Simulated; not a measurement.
## NbRh₃: Grüneisen parameters and expansion

The calculation used DFT PBEsol, scalar-relativistic, plane waves, PAW. Cutoff 420 eV, 12×12×12 k-points (Γ-centred), Fermi-Dirac smearing of 0.15 eV. No spin polarisation. Phonons by linear response, acoustic sum rule imposed.

The cell, relaxed at this level:
```cif
data_structure
_symmetry_space_group_name_H-M 'P 1'
_symmetry_Int_Tables_number 1
_cell_length_a 3.8471
_cell_length_b 3.8471
_cell_length_c 3.8471
_cell_angle_alpha 90.000
_cell_angle_beta 90.000
_cell_angle_gamma 90.000
_cell_volume 56.94
loop_
_atom_site_label
_atom_site_type_symbol
_atom_site_fract_x
_atom_site_fract_y
_atom_site_fract_z
_atom_site_occupancy
Nb1 Nb 0.00000 0.00000 0.00000 1
Rh1 Rh 0.00000 0.50000 0.50000 1
Rh2 Rh 0.50000 0.00000 0.50000 1
Rh3 Rh 0.50000 0.50000 0.00000 1
```

In a metal, frequencies depend on the k mesh and the smearing, soft modes most. Some empty bands missed the eigensolver's threshold.

Phonons on a 2×2×2 q mesh at 0.98, 1 and 1.02 times the equilibrium volume give γ = −d ln ν/d ln V, modes matched by rank. The cell has V = 56.94 Å³ with 4 atoms and B = 280 GPa. Points of the mesh (fractions of the reciprocal vectors) with their weights out of 8; the acoustic modes at Γ are left out:

```csv
q,weight,ν (cm⁻¹),γ,degeneracy
0.00 0.00 0.00,1,154,3.40,3
0.00 0.00 0.00,1,175,2.48,3
0.00 0.00 0.00,1,219,2.63,3
0.00 0.00 -0.50,3,139,2.07,2
0.00 0.00 -0.50,3,145,2.06,2
0.00 0.00 -0.50,3,172,3.31,2
0.00 0.00 -0.50,3,182,2.32,1
0.00 0.00 -0.50,3,194,2.22,1
0.00 0.00 -0.50,3,210,1.83,1
0.00 0.00 -0.50,3,221,2.33,2
0.00 0.00 -0.50,3,227,2.02,1
0.00 -0.50 -0.50,3,135,2.02,1
0.00 -0.50 -0.50,3,152,1.63,2
0.00 -0.50 -0.50,3,163,1.50,1
0.00 -0.50 -0.50,3,174,2.50,2
0.00 -0.50 -0.50,3,184,2.12,1
0.00 -0.50 -0.50,3,190,2.10,1
0.00 -0.50 -0.50,3,198,3.05,2
0.00 -0.50 -0.50,3,221,2.41,1
0.00 -0.50 -0.50,3,243,2.21,1
-0.50 -0.50 -0.50,1,110,2.90,3
-0.50 -0.50 -0.50,1,124,2.32,3
-0.50 -0.50 -0.50,1,148,1.62,2
-0.50 -0.50 -0.50,1,205,3.31,3
-0.50 -0.50 -0.50,1,259,2.40,1
```

Q: Work out the volume expansion coefficient at 50, 100, 300 and 800 K in Grüneisen's theory.

A: Each mode holds c = k_B x² eˣ/(eˣ − 1)², x = hcν/k_BT (k_B = 0.695 cm⁻¹/K). Weighted over the mesh, C_V = Σ c, γ̄ = Σ cγ/C_V and α_V = γ̄ C_V/(BV):
```tsv
T (K)	C_V (k_B a cell)	γ̄	α_V (10⁻⁶/K)
50	2.11	2.34	4.3
100	6.93	2.36	14.2
300	10.92	2.37	22.4
800	11.52	2.37	23.7
```

The classical limit of C_V is 3n = 12 k_B, less the 3/8 k_B of the three modes left out, which leaves C_V and α_V about 3 % low even at high temperature. All γ are positive, so the crystal expands at every temperature. For a cubic crystal the linear coefficient is a third of α_V. A mesh this coarse misses long acoustic waves, so the low-temperature rows are rough; B and γ are held at their static values, and the electrons' part is left out.

Q: The zero-point energy of the cell, summed on a denser interpolated mesh, is 136.417, 130.191 and 124.118 meV at the three volumes. How far does it expand the lattice at 0 K?

A: P_zp = −dE_zp/dV = 12.299 meV / (2.278 Å³) × 0.16022 GPa Å³/meV = 0.865 GPa, so ΔV/V = P_zp/B = 0.31 %. This share is taken off a measured low-temperature volume before it is compared with a static calculation.

Wall times, where recorded: PBEsol single point (2 runs, 4 atoms), 6.1 to 6.7 s each; PBEsol cell relaxation (4 atoms), 27 s; PBEsol phonon run (3 runs), 15 to 17 min each. They ran on 2 threads (processor not recorded). The times give a sense of scale, and aren't a controlled comparison. The program was a development build.
